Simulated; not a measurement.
**All-electron card of Sb**

```
CELL_PARAMETERS angstrom
-1.87134 1.87134 1.87134
1.87134 -1.87134 1.87134
1.87134 1.87134 -1.87134
ATOMIC_POSITIONS crystal
Sb 0.00000 0.00000 0.00000
```

Structure from Materials Project entry mp-7761 (possibly hypothetical), not relaxed further.

No spin–orbit coupling, which matters for the heavy atoms here.

All numbers below come from an electronic-structure code, DFT, r2SCAN, all-electron LAPW, scalar-relativistic.

Numerical set-up: a Γ-centred 12×12×12 k mesh, Fermi–Dirac smearing of 0.08 eV, basis error target 0.25 meV/atom, no spin polarisation.

| Quantity | Value |
| --- | --- |
| Pressure at this cell | 1.93 GPa |
| Volume per atom | 26.21 Å³ |

Problem. Band gap: what does the calculation give?

Solution. none: with an odd electron count and no spin polarisation the bands can't all be full, a metal in this set-up (spin order or a larger cell could open a gap).

Problem. Predict this quantity. Density of states at the Fermi level (0.2 eV bin).

Solution. 0.59 states/eV per cell.

Run time: the run behind this took 24 s of wall time on one thread of Arm Neoverse V1, with a peak memory of 0.38 GiB. The command was `dft run input.yaml --threads 1 --pin off --max-ram 2048MiB --backend cpu --events-out ev --progress --plain --runs-dir out`. The host was shared, and the program was a development build.
